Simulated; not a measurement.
## ScCu: elastic constants from stress and strain

```
CELL_PARAMETERS angstrom
3.25600 0.00000 0.00000
0.00000 3.25600 0.00000
0.00000 0.00000 3.25600
ATOMIC_POSITIONS crystal
Sc 0.50000 0.50000 0.50000
Cu 0.00000 0.00000 0.00000
```

Atom numbers follow the list: Sc1, Cu2.

The cell is COD entry 1523972, as deposited and not checked against the literature; nothing was relaxed.

All numbers below come from DFT, PBE, all-electron LAPW, scalar-relativistic.

The runs use a Γ-centred 11×11×11 k mesh, Fermi–Dirac smearing of 0.05 eV, basis error target 0.5 meV/atom, no spin polarisation.

The unstrained cell is at 0.19 GPa. Large strains and very small stresses are left out. Each strain is applied once, with fractional coordinates held (clamped ions), and σ below is the change of stress, positive in tension. One finite strain gives stress–strain coefficients at this pressure with an error of the order of the strain times third-order constants, a few per cent for each per cent of strain. In a metal the k mesh adds noise of tens of per cent to soft shears.

(1) With xy engineering shear strain of -2 %, the run gives σxy = -0.95 GPa and γxy = 2εxy = -0.0200. Which stiffness follows?

(2) With z strained by +1 % at fixed volume, the run gives σzz − σxx = 0.62 GPa and εzz − εxx = 0.0150. Which stiffness follows?

(3) Scaling the volume by 0.9800 and 1.0200 gives 2.06 GPa and -1.51 GPa. Combine this with the best C11 − C12 to estimate C11 and C12.

## Answers

(1) C44 (clamped ions) = σxy/γxy = 47 GPa.

(2) C11 − C12 = (σzz − σxx)/(εzz − εxx) = 42 GPa.

(3) B = −ΔP/Δln V = 89.3 GPa = (C11 + 2 C12)/3; with C11 − C12 = 41.7 GPa, C11 = B + (2/3)(C11 − C12) = 117 GPa and C12 = B − (C11 − C12)/3 = 75 GPa.

Run times: 5 timed runs behind this (inputs of 2 atoms) needed 14 to 43 s of wall time each (median 19 s), on one thread of AMD EPYC 7R43 (Zen 3), where recorded. Launch command of the longest: `dft run input.yaml --threads 1 --pin off --max-ram 2048MiB --backend cpu --events-out ev --progress --plain --runs-dir out`. Some hosts were shared, so the times are rough. The program was a development build.
